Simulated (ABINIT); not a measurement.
# SnSeS (P3m1) in ABINIT: a series of runs

Aim: see how the results for SnSeS move with the level of theory and the settings. Levels: LDA, PBEsol, r2SCAN. Tasks: band structure.

Everything below comes from runs of ABINIT 10.8.3 (patched build). Logs are shortened: lines on timing, memory, paths and dates and some standing lists are left out, and cuts for length are marked. The log counts tension as positive stress, the text compression.

**1. The structure**

It takes space group P3m1 (No. 156, trigonal). Conventional cell: a = 3.760 Å, b = 3.760 Å, c = 6.364 Å, α = 90.00°, β = 90.00°, γ = 120.00°. Sn (site symmetry 3m) has 3 S at 2.61 Å and 3 Se at 2.69 Å as nearest neighbours. Se (site symmetry 3m) is surrounded by 3 Sn at 2.69 Å. Around S (site symmetry 3m) lie 3 Sn at 2.61 Å.

The cell comes from a database or a generator and needn't be the stable form of this composition.

**2. Band structure, LDA**

Contents of run.abi:

```
ndtset 2

pp_dirpath "./"
pseudos "Sn.LDA_PW-JTH.xml, Se.LDA_PW-JTH.xml, S.LDA_PW-JTH.xml"

acell 3.76020271 3.76020271 6.36402501 Angstrom
rprim
     1.0000000000     0.0000000000     0.0000000000
    -0.5000000000     0.8660254038     0.0000000000
     0.0000000000     0.0000000000     1.0000000000
ntypat 3
znucl 50 34 16
natom 3
typat 1 2 3
xred
     0.3333333333     0.6666666667     0.0076460600
     0.0000000000     0.0000000000     0.7577104000
     0.6666666667     0.3333333333     0.2346445400

ecut 22.0
pawecutdg 44.0

ixc 7

occopt 3
tsmear 0.05 eV

nstep 100

iomode 3
prtwf 0
prteig 0
prtebands 0
enunit 1
prtden1 1

kptopt1 1
ngkpt1 8 8 4
nshiftk1 1
shiftk1 0.0 0.0 0.0
nband1 17
tolvrs1 1.0e-9

iscf2 -2
getden2 1
nband2 23
nbdbuf2 4
tolwfr2 1.0e-11
kptopt2 -7
ndivsm2 6
prteig2 1
kptbounds2
     0.0000000000     0.0000000000     0.0000000000
     0.5000000000     0.0000000000     0.0000000000
     0.3333333333     0.3333333333     0.0000000000
     0.0000000000     0.0000000000     0.0000000000
     0.0000000000     0.0000000000     0.5000000000
     0.5000000000     0.0000000000     0.5000000000
     0.3333333333     0.3333333333     0.5000000000
     0.0000000000     0.0000000000     0.5000000000
```

Potentials or basis: JTH PAW LDA v2.0.

Run with:

```console
$ abinit run.abi > log 2>&1
```

run.abo:

```text
.Version 10.8.3 of ABINIT
 DATASET    1 : space group P3 m 1 (#156); Bravais hP (primitive hexag.)
================================================================================
 Values of the parameters that define the memory need for DATASET  1.
     intxc =       0    ionmov =       0      iscf =      17    lmnmax =      18
     lnmax =       6     mgfft =      54  mpssoang =       3    mqgrid =    3592
     natom =       3  nloc_mem =       2    nspden =       1   nspinor =       1
    nsppol =       1      nsym =       6    n1xccc =       1    ntypat =       3
    occopt =       3   xclevel =       1
       mpw =        2616          nfft =       48600          nkpt =          35
 PAW method is used; the additional fine FFT grid is defined by:
   mgfftf=        72    nfftf =    145800
================================================================================
================================================================================

 DATASET    2 : space group P3 m 1 (#156); Bravais hP (primitive hexag.)
================================================================================
 Values of the parameters that define the memory need for DATASET  2.
     intxc =       0    ionmov =       0      iscf =      -2    lmnmax =      18
     lnmax =       6     mgfft =      54  mpssoang =       3    mqgrid =    3592
     natom =       3  nloc_mem =       2    nspden =       1   nspinor =       1
    nsppol =       1      nsym =       6    n1xccc =       1    ntypat =       3
    occopt =       3   xclevel =       1
       mpw =        2619          nfft =       48600          nkpt =          73
 PAW method is used; the additional fine FFT grid is defined by:
   mgfftf=        72    nfftf =    145800
================================================================================
================================================================================

--------------------------------------------------------------------------------
------------- Echo of variables that govern the present computation ------------
--------------------------------------------------------------------------------
 -outvars: echo values of preprocessed input variables --------
            acell      7.1057532998E+00  7.1057532998E+00  1.2026264327E+01 Bohr
              amu      1.18710000E+02  7.89600000E+01  3.20660000E+01
             ecut      2.20000000E+01 Hartree
           enunit           1
           getden1          0
           getden2          1
             iscf1         17
             iscf2         -2
                       outvar_i_n : Printing only first  50 k-points.
              ixc           7
           jdtset        1    2
                       outvar_i_n : Printing only first  50 k-points.
           kptopt1          1
           kptopt2         -7
         kptrlatt        8    0    0      0    8    0      0    0    4
          kptrlen1     4.81050573E+01
          kptrlen2     3.00000000E+01
            natom           3
            nband1         17
            nband2         23
           nbdbuf1          0
           nbdbuf2          4
           ndtset           2
           ndivsm1          0
           ndivsm2          6
            ngfft          30      30      54
          ngfftdg          45      45      72
             nkpt1         35
             nkpt2         73
            nstep         100
             nsym           6
           ntypat           3
           occopt           3
        pawecutdg      4.40000000E+01 Hartree
        prtebands           0
           prteig1          0
           prteig2          1
            prtwf           0
            rprim      1.0000000000E+00  0.0000000000E+00  0.0000000000E+00
                      -5.0000000000E-01  8.6602540380E-01  0.0000000000E+00
                       0.0000000000E+00  0.0000000000E+00  1.0000000000E+00
           shiftk1     0.00000000E+00  0.00000000E+00  0.00000000E+00
           shiftk2     5.00000000E-01  5.00000000E-01  5.00000000E-01
          spgroup         156
           tolvrs1     1.00000000E-09
           tolvrs2     0.00000000E+00
           tolwfr1     0.00000000E+00
           tolwfr2     1.00000000E-11
           tsmear      1.83746611E-03 Hartree
            typat      1  2  3
           useylm           1
                       outvars : Printing only first  50 k-points.
[... 277 lines left out ...]
  4.45E-12  4.57E-12  7.48E-12  3.83E-12  5.61E-12  6.44E-12  6.53E-12  3.00E-12
  6.31E-12  5.82E-12  2.84E-12  2.91E-12  7.57E-12  4.93E-12  9.47E-12  2.47E-12
[... 559 lines left out ...]
  5.98E-12  8.53E-12  7.41E-12  9.34E-12  3.09E-12  6.90E-12  7.28E-12  7.04E-12
  7.50E-12  7.81E-12  8.35E-12  4.63E-12  3.92E-12  5.25E-07  3.86E-06
 -6.8843E-01 -6.8837E-01 -6.8711E-01 -6.8643E-01 -6.8641E-01 -4.1614E-01
 -3.6354E-01 -1.0573E-01  1.7053E-02  4.5351E-02  4.7789E-02  7.9560E-02
  8.3702E-02  1.6667E-01  2.0416E-01  2.5419E-01  2.5555E-01  3.7953E-01
  3.9610E-01  4.0578E-01  4.1232E-01  4.8485E-01  5.0089E-01
 Non-SCF case, kpt   73 (  0.00000  0.00000  0.50000), residuals and eigenvalues=
  4.91E-12  6.77E-12  6.21E-12  7.74E-12  8.42E-12  6.08E-12  4.57E-12  2.48E-12
  9.05E-12  7.50E-12  7.29E-12  5.15E-12  2.78E-12  2.25E-12  8.52E-12  4.58E-12
  5.45E-12  7.77E-12  3.63E-12  7.02E-12  3.72E-11  1.80E-07  4.14E-05
 -6.8840E-01 -6.8840E-01 -6.8713E-01 -6.8641E-01 -6.8641E-01 -4.1678E-01
 -3.6402E-01 -1.0525E-01  1.6736E-02  4.9283E-02  4.9283E-02  8.3995E-02
  8.3995E-02  1.6484E-01  1.9940E-01  2.5372E-01  2.5372E-01  3.8673E-01
  3.9996E-01  4.0434E-01  4.0434E-01  4.8338E-01  5.0219E-01

--- !ResultsGS
iteration_state: {dtset: 2, }
comment   : Summary of ground state results
lattice_vectors:
- [  7.1057533,   0.0000000,   0.0000000, ]
- [ -3.5528766,   6.1537629,   0.0000000, ]
- [  0.0000000,   0.0000000,  12.0262643, ]
lattice_lengths: [   7.10575,    7.10575,   12.02626, ]
lattice_angles: [ 90.000,  90.000, 120.000, ] # degrees, (23, 13, 12)
lattice_volume:   5.2587391E+02
convergence: {deltae:  0.000E+00, res2:  0.000E+00, residm:  9.998E-12, diffor:  0.000E+00, }
etotal    :  -8.99462610E+01
entropy   :   0.00000000E+00
fermie    :   1.00380525E-01
cartesian_stress_tensor: null
pressure_GPa: null
xred      :
- [  3.3333E-01,   6.6667E-01,   7.6461E-03, Sn]
- [ -3.3333E-11,   3.3333E-11,   7.5771E-01, Se]
- [  6.6667E-01,   3.3333E-01,   2.3464E-01,  S]
cartesian_forces: null
force_length_stats: {min: null, max: null, mean: null, }
...

 Integrated electronic density in atomic spheres:
 ------------------------------------------------
 Atom  Sphere_radius  Integrated_density
    1        2.51086         11.91282166
    2        2.21132          3.93786434
    3        1.90380          3.51212505

================================================================================

 ----iterations are completed or convergence reached----

 Mean square residual over all n,k,spin=   61.741E-13; max=  99.981E-13
 reduced coordinates (array xred) for    3 atoms
       0.333333333300      0.666666666700      0.007646060000
      -0.000000000033      0.000000000033      0.757710400000
       0.666666666633      0.333333333367      0.234644540000

 cartesian coordinates (angstrom) at end:
    1     -0.00000000018801     2.17095404697362     0.04865971706796
    2     -0.00000000018801     0.00000000010855     4.82208793593710
    3      1.88010135481199     1.08547702354108     1.49328372101995
 length scales=  7.105753299796  7.105753299796 12.026264327328 bohr
              =  3.760202710000  3.760202710000  6.364025010000 angstroms
 Eigenvalues (   eV  ) for nkpt=  73  k points:
 kpt#   1, nband= 23, wtk=  1.00000, kpt=  0.0000  0.0000  0.0000 (reduced coord)
 -18.73233  -18.73233  -18.69775  -18.67813  -18.67813  -11.43665   -9.70611   -3.49267
   1.35722    1.35722    1.96659    2.23674    2.23674    3.40871    5.40582    7.05938
   7.05938   10.19618   11.37333   11.37333   11.62840   12.95226   13.34339
 kpt#   2, nband= 23, wtk=  1.00000, kpt=  0.0417  0.0000  0.0000 (reduced coord)
 -18.73315  -18.73150  -18.69715  -18.67871  -18.67809  -11.41868   -9.69359   -3.49092
   1.17883    1.30901    1.94194    2.12109    2.24510    3.57896    5.53851    6.98385
   7.09925   10.28422   11.14041   11.40125   11.62623   12.75882   13.24745
 kpt#   3, nband= 23, wtk=  1.00000, kpt=  0.0833  0.0000  0.0000 (reduced coord)
 -18.73566  -18.72912  -18.69536  -18.68032  -18.67793  -11.36504   -9.65676   -3.48823
   0.75472    1.17957    1.71321    2.01836    2.25983    3.93827    5.84826    6.83107
   7.21170   10.48680   10.69872   11.47720   11.56779   12.32950   13.08690
 kpt#   4, nband= 23, wtk=  1.00000, kpt=  0.1250  0.0000  0.0000 (reduced coord)
 -18.73991  -18.72549  -18.69262  -18.68253  -18.67750  -11.27649   -9.59797   -3.49266
   0.23953    0.99892    1.31435    2.00195    2.26421    4.29289    6.07566    6.85218
   7.37636   10.16993   10.79900   11.37439   11.58260   12.01990   13.04470
 kpt#   5, nband= 23, wtk=  1.00000, kpt=  0.1667  0.0000  0.0000 (reduced coord)
[... 261 lines left out ...]
   0.41704    0.68439    0.91754    1.64628    2.15098    4.68945    6.17275    7.15065
   7.39870    9.55403   10.74206   11.24353   11.38020   13.24494   13.71799
 kpt#  71, nband= 23, wtk=  1.00000, kpt=  0.0476  0.0476  0.5000 (reduced coord)
 -18.73549  -18.72931  -18.69534  -18.68031  -18.67794  -11.27152   -9.85368   -2.91887
   0.47910    0.97018    1.16116    1.89769    2.23815    4.63338    5.85370    6.98574
   7.11425    9.93476   10.76902   11.15887   11.33901   13.26142   13.64213
 kpt#  72, nband= 23, wtk=  1.00000, kpt=  0.0238  0.0238  0.5000 (reduced coord)
 -18.73313  -18.73153  -18.69711  -18.67871  -18.67811  -11.32372   -9.89243   -2.87709
   0.46403    1.23407    1.30042    2.16493    2.27764    4.53543    5.55535    6.91679
   6.95391   10.32762   10.77851   11.04184   11.21978   13.19333   13.62991
 kpt#  73, nband= 23, wtk=  1.00000, kpt=  0.0000  0.0000  0.5000 (reduced coord)
 -18.73233  -18.73233  -18.69770  -18.67814  -18.67814  -11.34120   -9.90558   -2.86404
   0.45540    1.34106    1.34106    2.28561    2.28561    4.48563    5.42592    6.90417
   6.90417   10.52356   10.88336   11.00260   11.00260   13.15345   13.66520

== END DATASET(S) ==============================================================
================================================================================

 -outvars: echo values of variables after computation  --------
            acell      7.1057532998E+00  7.1057532998E+00  1.2026264327E+01 Bohr
           etotal1    -8.9946261045E+01
            fcart1    -1.2631291432E-29 -7.2926795082E-30 -4.9534907609E-04
                       6.3156457159E-30  3.6463397541E-30  1.5065671278E-03
                       6.3156457159E-30  3.6463397541E-30 -1.0112180517E-03
            rprim      1.0000000000E+00  0.0000000000E+00  0.0000000000E+00
                      -5.0000000000E-01  8.6602540380E-01  0.0000000000E+00
                       0.0000000000E+00  0.0000000000E+00  1.0000000000E+00
           strten1     8.6768484176E-05  8.6768483976E-05  6.3895143919E-05
                       0.0000000000E+00  0.0000000000E+00  0.0000000000E+00
           xangst     -1.8801013452E-10  2.1709540470E+00  4.8659717068E-02
                      -1.8801015106E-10  1.0854722928E-10  4.8220879359E+00
                       1.8801013548E+00  1.0854770235E+00  1.4932837210E+00
             xred      3.3333333330E-01  6.6666666670E-01  7.6460600000E-03
                      -3.3333410106E-11  3.3333188062E-11  7.5771040000E-01
                       6.6666666663E-01  3.3333333337E-01  2.3464454000E-01
 Calculation completed.
```

Run time: 99 s. Hardware: 1 thread of AMD EPYC 7R13 (Zen 3), shared host; peak memory 0.16 GiB.

Results:

```
Free energy                                           : -2447.5625 eV
Pressure                                              : -2.3 GPa
Largest force                                         : 0.077 eV/Å
Band gap on the k mesh                                : 0.84 eV, indirect (least direct gap 1.17 eV)
Band gap along the path                               : 0.84 eV, indirect (least direct gap 1.17 eV)
Valence electrons inside the program's atomic spheres : Sn 11.91; Se 3.94; S 3.51
```

Forces on the atoms (eV/Å):
```
Sn   0.000  0.000 -0.025
Se   0.000  0.000  0.077
S    0.000  0.000 -0.052
```

Levels at the corners of the path, in eV from the valence-band top:
```tsv
point	band 9	band 10	band 11	band 12	band 13	band 14	band 15	band 16	band 17	band 18
Γ	-0.93	-0.93	-0.32	-0.05	-0.05	1.12	3.12	4.77	4.77	7.91
M	-4.42	-2.64	-2.55	-0.98	-0.31	1.09	3.91	5.64	5.70	6.80
K	-3.78	-3.53	-3.29	-1.35	-1.19	1.62	6.22	6.33	6.75	7.78
Γ	-0.93	-0.93	-0.32	-0.05	-0.05	1.12	3.12	4.77	4.77	7.91
A	-1.83	-0.94	-0.94	0.00	0.00	2.20	3.14	4.62	4.62	8.24
L	-4.69	-2.47	-2.03	-0.74	-0.52	0.84	4.23	5.00	5.92	6.24
H	-4.08	-3.86	-3.51	-0.61	-0.45	2.34	4.85	4.90	6.42	7.99
A	-1.83	-0.94	-0.94	0.00	0.00	2.20	3.14	4.62	4.62	8.24
```

Caveat: spin-orbit coupling is left out, which moves the levels of the heavy elements.

**3. Band structure, PBEsol**

Changes to run.abi since step 2:

```diff
@@ -3,3 +3,3 @@
 pp_dirpath "./"
-pseudos "Sn.LDA_PW-JTH.xml, Se.LDA_PW-JTH.xml, S.LDA_PW-JTH.xml"
+pseudos "Sn.GGA_PBE-JTH.xml, Se.GGA_PBE-JTH.xml, S.GGA_PBE-JTH.xml"
 
@@ -21,4 +21,5 @@
 pawecutdg 44.0
+pawxcdev 0
 
-ixc 7
+ixc -116133
```

Potentials or basis: JTH PAW PBE v2.0.

Run with:

```console
$ abinit run.abi > log 2>&1
```

Run time: 1.8 min. Hardware: 1 thread of AMD EPYC 7R13 (Zen 3), shared host; peak memory 0.18 GiB.

The run converged. Its results:

| Property | Result |
| --- | --- |
| Free energy | -2439.2147 eV |
| Pressure | -0.7 GPa |
| Largest force | 0.054 eV/Å |
| Band gap on the k mesh | 0.92 eV, indirect (least direct gap 1.31 eV) |
| Band gap along the path | 0.92 eV, indirect (least direct gap 1.31 eV) |
| Valence electrons inside the program's atomic spheres | Sn 11.89; Se 3.93; S 3.51 |

Forces in eV/Å, atoms in the order of the input:
```
Sn   0.000  0.000 -0.001
Se   0.000  0.000 -0.052
S    0.000  0.000  0.054
```

Stress tensor (GPa, compression positive):
```
-0.99  0.00  0.00
 0.00 -0.99  0.00
 0.00  0.00 -0.18
```

Levels at the corners of the path, in eV from the valence-band top:
| point | band 10 | band 11 | band 12 | band 13 | band 14 | band 15 | band 16 | band 17 |
| --- | --- | --- | --- | --- | --- | --- | --- | --- |
| Γ | -0.93 | -0.32 | -0.05 | -0.05 | 1.26 | 3.18 | 4.83 | 4.83 |
| M | -2.64 | -2.55 | -0.97 | -0.32 | 1.15 | 3.99 | 5.65 | 5.76 |
| K | -3.55 | -3.29 | -1.34 | -1.18 | 1.71 | 6.28 | 6.39 | 6.83 |
| Γ | -0.93 | -0.32 | -0.05 | -0.05 | 1.26 | 3.18 | 4.83 | 4.83 |
| A | -0.95 | -0.95 | 0.00 | 0.00 | 2.29 | 3.21 | 4.68 | 4.68 |
| L | -2.47 | -2.04 | -0.74 | -0.52 | 0.92 | 4.30 | 5.08 | 5.89 |
| H | -3.87 | -3.51 | -0.62 | -0.46 | 2.41 | 4.92 | 4.98 | 6.52 |
| A | -0.95 | -0.95 | 0.00 | 0.00 | 2.29 | 3.21 | 4.68 | 4.68 |

Caveat: the PAW data sets were made with another functional, which shifts forces and pressure a little; spin-orbit coupling is left out, which moves the levels of the heavy elements; this functional lacks dispersion, which binds the layers, so the pressure and a relaxed spacing across them are unreliable.

**4. Band structure, r2SCAN**

Changes to run.abi since step 3:

```diff
@@ -19,7 +19,8 @@
 
-ecut 22.0
-pawecutdg 44.0
+ecut 26.0
+pawecutdg 48.0
+
+ixc -497498
+usekden 1
 pawxcdev 0
-
-ixc -116133
 
@@ -36,2 +37,3 @@
 prtden1 1
+prtkden1 1
 
@@ -42,3 +44,3 @@
 nband1 17
-tolvrs1 1.0e-9
+tolvrs1 1.0e-7
 
@@ -46,2 +48,3 @@
 getden2 1
+getkden2 1
 nband2 23
```

Run with:

```console
$ abinit run.abi > log 2>&1
```

It took 8.2 min on 1 thread of AMD EPYC 7R13 (Zen 3), shared host; peak memory 0.25 GiB.

The run converged. Its results:

- Free energy: -1566.1905 eV
- Pressure: -0.1 GPa
- Largest force: 0.016 eV/Å
- Band gap on the k mesh: 1.28 eV, indirect (least direct gap 1.74 eV)
- Band gap along the path: 1.28 eV, indirect (least direct gap 1.81 eV)
- Valence electrons inside the program's atomic spheres: Sn 11.83; Se 3.96; S 3.54

Forces on the atoms (eV/Å):
```
Sn   0.000  0.000 -0.016
Se   0.000  0.000  0.016
S    0.000  0.000  0.001
```

Levels at the corners of the path, in eV from the valence-band top:
```csv
point,band 11,band 12,band 13,band 14,band 15,band 16
Γ,-0.33,-0.05,-0.05,1.77,3.83,5.33
M,-2.61,-0.94,-0.33,1.49,4.60,6.26
K,-3.33,-1.34,-1.17,2.06,6.89,7.02
Γ,-0.33,-0.05,-0.05,1.77,3.83,5.33
A,-0.99,0.00,0.00,2.75,3.86,5.18
L,-2.03,-0.74,-0.53,1.28,4.89,5.64
H,-3.55,-0.62,-0.47,2.77,5.53,5.59
A,-0.99,0.00,0.00,2.75,3.86,5.18
```

Caveat: totals of a meta-GGA on PAW files have another zero than those of a GGA; the PAW data sets were made with another functional, which shifts forces and pressure a little; spin-orbit coupling is left out, which moves the levels of the heavy elements.

**5. Summary**

```tsv
level	potentials or basis	cutoff (eV)	fine-grid cutoff	gap on the mesh (eV)	pressure (GPa)	largest force (eV/Å)
LDA	JTH PAW LDA v2.0	599	1197.3 eV	0.84	-2.3	0.08
PBEsol	JTH PAW PBE v2.0	599	1197.3 eV	0.92	-0.7	0.05
r2SCAN	JTH PAW PBE v2.0	707	1306.15 eV	1.28	-0.1	0.02
```

Alike in all rows: task band structure; no spin polarisation; cell as given; k mesh 8 × 8 × 4; smearing fermi-dirac 0.05 eV.

Caveats: spin-orbit coupling is left out, which moves the levels of the heavy elements; the PAW data sets were made with another functional, which shifts forces and pressure a little (some runs); this functional lacks dispersion, which binds the layers, so the pressure and a relaxed spacing across them are unreliable (some runs); totals of a meta-GGA on PAW files have another zero than those of a GGA (some runs).

Total energies depend on the potentials used, so only differences within one code and one set of settings carry meaning.
